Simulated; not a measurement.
**GaN (F-43m), random displacements**

Computed with DFT r2SCAN, scalar-relativistic, plane waves, PAW. Settings: plane waves to 500 eV, k-mesh 6×6×6 (Γ-centred), Gaussian smearing 0.05 eV. No spin polarisation. Energies are free energies at this smearing, counted from the undisturbed cell; pressure is positive in compression.

The undisturbed cell (as given, not relaxed at this level; this zinc-blende form isn't the usual structure):

```
Ga N
1.0
     4.50700    0.00000    0.00000
     0.00000   -4.50700    0.00000
     0.00000    0.00000   -4.50700
Ga N
4 4
Direct
  0.00000 0.50000 0.50000
  0.50000 0.00000 0.50000
  0.50000 0.50000 0.00000
  0.00000 0.00000 0.00000
  0.75000 0.75000 0.75000
  0.25000 0.25000 0.75000
  0.25000 0.75000 0.25000
  0.75000 0.25000 0.25000
```

The atoms are displaced (Å, in the unstrained cell):

```tsv
atom	ux	uy	uz
Ga1	-0.011	-0.280	0.247
Ga2	0.209	0.116	-0.293
Ga3	-0.397	-0.170	-0.173
Ga4	0.004	0.000	-0.178
N5	0.019	-0.252	0.556
N6	0.442	0.469	0.176
N7	-0.356	-0.029	-0.510
N8	0.090	0.146	0.174
```

Strain (Voigt, engineering shear): (-0.0149, 0.0002, -0.0013, 0.0499, -0.0909, 0.0085).

Task: What are the energy change, the stress and the forces?

Result: ΔE = 5518.8 meV/atom; stress (xx, yy, zz, yz, xz, xy; compression positive) (210.91, 186.47, 52.90, -22.62, 53.59, 38.80) GPa; gap on the mesh 0.20 eV.
```
atom Fx (eV/Å) Fy Fz
 Ga1     -48.59   60.45  -21.03
 Ga2     -19.48  -14.65   32.58
 Ga3       3.48    2.63    1.91
 Ga4       6.05    2.99    6.60
  N5      41.75   37.67  -19.94
  N6     -29.65  -27.02  -22.31
  N7      52.02  -53.84   25.70
  N8      -5.57   -8.22   -3.50
```

Cost: 1 run of about 1.1 core-minutes, on Intel Xeon Platinum 8488C (Sapphire Rapids) (shared hosts).